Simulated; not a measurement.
## Epitaxial strain in LiPd: moduli and critical thickness

The calculation used DFT PBE, scalar-relativistic, plane waves, PAW. Settings: 420 eV cutoff, 18×18×10 k-mesh, Gaussian smearing of 0.10 eV, no spin polarisation.

The relaxed crystal:

```
CELL_PARAMETERS angstrom
2.79825 0.00000 0.00000
-1.39913 2.42336 0.00000
0.00000 0.00000 4.16243
ATOMIC_POSITIONS crystal
Li 0.66667 0.33333 0.00000
Pd 0.00000 0.00000 0.50000
```

The a-b plane is strained alike in both directions, as on a substrate, while c and the atoms relax within the symmetry that the strain leaves. Stress is positive in compression; energies are free energies at the smearing used, per atom. In a metal the modulus and the response of c depend on the k mesh and the smearing, and in simple metals such as Al they can be off by tens of per cent.

```
strain (%) c (Å)  σ in plane (GPa)  ΔE (meV/atom)
      -3.0  4.2347              7.80          19.05
      -2.0  4.2124              4.81           8.10
      -1.0  4.1874              2.25           1.94
      +0.0  4.1624             -0.01           0.00
      +1.0  4.1397             -2.01           1.83
      +2.0  4.1142             -3.68           6.95
      +3.0  4.0853             -5.04          14.73
```

Q: Get the biaxial modulus twice, from the stresses and from the energies of the innermost pair.

A: From stress: M = −Δσ/Δε = (2.25 − (-2.01)) / 0.020 = 213 GPa. Two in-plane directions each store σε/2, so the energy density is Mε²: M = (mean ΔE)/(V ε²) = 1.89 meV / (14.113 Å³ × 0.010²) × 0.16022 GPa Å³/meV = 214 GPa. The two agree.

Q: How well does Mε², with M from the stresses, predict the outermost points?

A: 16.9 meV predicted against 19.0 computed at -3.0 %; 16.9 meV predicted against 14.7 computed at +3.0 %. Compression costs more than stretching, the usual sign of bonds that stiffen as they shorten.

Q: How does c respond, and up to what thickness can a film with 1 % or 2 % misfit stay coherent on a thick substrate?

A: c answers with ε_c = −0.57 ε. In an isotropic solid that ratio is 2ν/(1 − ν), so ν = r/(2 + r) = 0.22. A film of thickness h stores Mε²h per area, 21.3 mJ/m² per nm at 1 %. The Matthews–Blakeslee balance for pure edge misfit dislocations, h = b/(8πf(1 + ν)) × (ln(h/b) + 1), with b taken as the in-plane vector a = 2.80 Å, solved by iteration, gives 3.1 nm at f = 1 % and 1.1 nm at 2 %. This is an isotropic estimate in which the moduli cancel; the real Burgers vector, glide system, anisotropy and slow kinetics can shift it by a factor of a few, mostly upward.

Wall times with 2 atoms in the input, where recorded: PBE single point, 3.3 s; PBE cell relaxation (6 runs), 8.3 to 13 s each. They ran on one thread (processor not recorded). This isn't a like-for-like benchmark. The program was a development build.
